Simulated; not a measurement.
Set up this calculation, as the native input.

```
Task                : relaxation of cell and atoms
Functional          : PBEsol
Potentials or basis : built-in PAW
Cutoff              : 420 eV (not typed: the program's choice for these potentials)
k mesh              : 6 × 6 × 9
Occupations         : fermi-dirac, width 0.05 eV
Spin                : no spin polarisation
```

LaB2Rh3:

```
La Rh B
1.0
     5.48300    0.00000    0.00000
    -2.74150    4.74842    0.00000
     0.00000    0.00000    3.14100
La Rh B
1 3 2
Direct
  0.00000 0.00000 0.00000
  0.00000 0.50000 0.50000
  0.50000 0.50000 0.50000
  0.50000 0.00000 0.50000
  0.66667 0.33333 0.00000
  0.33333 0.66667 0.00000
```

The input as run:

input.yaml

```yaml
crystal:
  lattice:
    - [5.483, 0.0, 0.0]
    - [-2.7415, 4.748417289, 0.0]
    - [0.0, 0.0, 3.141]
  atoms:
    - { symbol: La, position: [0.0, 0.0, 0.0] }
    - { symbol: Rh, position: [0.0, 0.5, 0.5] }
    - { symbol: Rh, position: [0.5, 0.5, 0.5] }
    - { symbol: Rh, position: [0.5, 0.0, 0.5] }
    - { symbol: B, position: [0.6666666667, 0.3333333333, 0.0] }
    - { symbol: B, position: [0.3333333333, 0.6666666667, 0.0] }
hamiltonian:
  xc: pbesol
  pseudopotentials: { kind: paw }
kpoints:
  mp_grid: { grid: [6, 6, 9] }
scf:
  occupations: { method: fermi_dirac, width: 0.05 }
output:
  forces: true
  stress: true
  eigenvalues: true
relax:
  f_tol: 0.01
  max_steps: 40
  cell: { stress_tol: 0.05 }
```

Potentials or basis: built-in PAW.

Run with:

```sh
$ dft run input.yaml --threads 2 --pin off --max-ram 5632MiB --backend cpu --events-out ev --progress --plain --runs-dir out
```

It gave:

| Property | Result |
| --- | --- |
| Relaxed volume | 13.35 Å³/atom |
| Relaxed cell | a = 5.467 Å, b = 5.467 Å, c = 3.093 Å, α = 90.00°, β = 90.00°, γ = 120.00° |
| Space group after relaxing (to 0.05 Å) | P6/mmm (No. 191) |
| Energy gained by relaxing | 4.0 meV/atom |
| Ionic steps | 6 |
| Pressure after relaxing | 0.0 GPa |
| Band gap on the k mesh | none (metal or under the smearing width) |

Caveat: the plane-wave basis is chosen anew once the cell has moved, so the energies of steps on either side of that aren't comparable; the PAW data sets come from PBE, with cores solved anew for the run's functional, which leaves a small shift of forces and pressure.

It took 24 s on 2 threads of Arm Neoverse V2, on a shared host, peak memory 0.44 GiB.
